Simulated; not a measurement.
## AlPd under strains and displacements

Theory: DFT PBEsol, scalar-relativistic, plane waves, PAW.

Plane waves to 420 eV, a k mesh through Γ of 14×14×14 on the computed 2-atom cell and Gaussian smearing (0.10 eV); no spin polarisation.

Reference cell:

```
CELL_PARAMETERS angstrom
3.05053 0.00000 0.00000
0.00000 3.05053 0.00000
0.00000 0.00000 3.05053
ATOMIC_POSITIONS crystal
Al 0.00000 0.00000 0.00000
Pd 0.50000 0.50000 0.50000
```

Each variant moves atoms of this cell by the vectors given, if any (Å), and then applies a symmetric strain (tensor components, Cartesian axes). The reference cell isn't relaxed at this level. Energies are per atom at zero smearing, counted from the lowest variant. Pressure is positive in compression.

1. strain (xx yy zz yz xz xy, %) -3.97 -3.97 -3.97 0.00 0.00 0.00
2. strain (xx yy zz yz xz xy, %) -0.57 -0.57 -0.57 0.00 0.00 0.00
3. strain (xx yy zz yz xz xy, %) 2.16 2.16 2.16 0.00 0.00 0.00
4. strain (xx yy zz yz xz xy, %) -1.99 -1.99 -1.99 0.00 0.00 0.00
5. strain (xx yy zz yz xz xy, %) -1.61 -1.61 -1.61 0.00 0.00 0.00

```
variant  ΔE (meV/atom) P (GPa) space group
      1          106.6    25.25        Pm-3m
      2            0.0     1.62        Pm-3m
      3           35.7   -10.37        Pm-3m
      4           21.0    10.12        Pm-3m
      5           12.3     7.67        Pm-3m
```

Time and hardware: 5 timed runs behind this (PBEsol single point; inputs of 2 atoms) took 4.9 to 5.5 s of wall time each (median 5.2 s), on one thread (processor not recorded). Launch command: `dft run input.yaml --threads 1 --pin off --max-ram 1331MiB --backend cpu --events-out ev --progress --plain --runs-dir out`. The program was a development build.
